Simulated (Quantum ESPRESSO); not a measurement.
# Cu3Pd: equation of state with r2SCAN

The system is Cu3Pd.

```
Pd Cu
1.0
     3.69000    0.00000    0.00000
     0.00000    3.69000    0.00000
     0.00000    0.00000    3.69000
Pd Cu
1 3
Direct
  0.00000 0.00000 0.00000
  0.50000 0.50000 0.00000
  0.50000 0.00000 0.50000
  0.00000 0.50000 0.50000
```

* Program: Quantum ESPRESSO 7.5
* Task: equation of state
* Functional: r2SCAN
* Potentials or basis: SG15 PBE 1.2
* Cutoff: 1197 eV
* Density cutoff: 4789 eV
* k mesh: 3 × 3 × 3
* Occupations: fermi-dirac, width 0.05 eV
* Spin: no spin polarisation

```yaml
Equilibrium_volume: 12.43 Å³/atom
Bulk_modulus: 165 GPa
Pressure_derivative_of_the_bulk_modulus: 5.2
```

Energy against volume, from the lowest point:
```csv
volume (Å³/atom),energy (meV/atom)
11.807,17.49
12.058,5.58
12.310,0.01
12.561,0.00
12.812,4.94
13.063,14.21
13.315,27.33
```

All runs of the series together: 16 min on 2 threads of Intel(R) Xeon(R) Platinum 8259CL CPU @ 2.50GHz (Skylake/Cascade Lake), with other jobs on the host.

Caveat: the k mesh is coarse (spacing up to 0.57 Å⁻¹), so the values aren't converged; the potentials were made for another functional, which shifts forces and pressure.
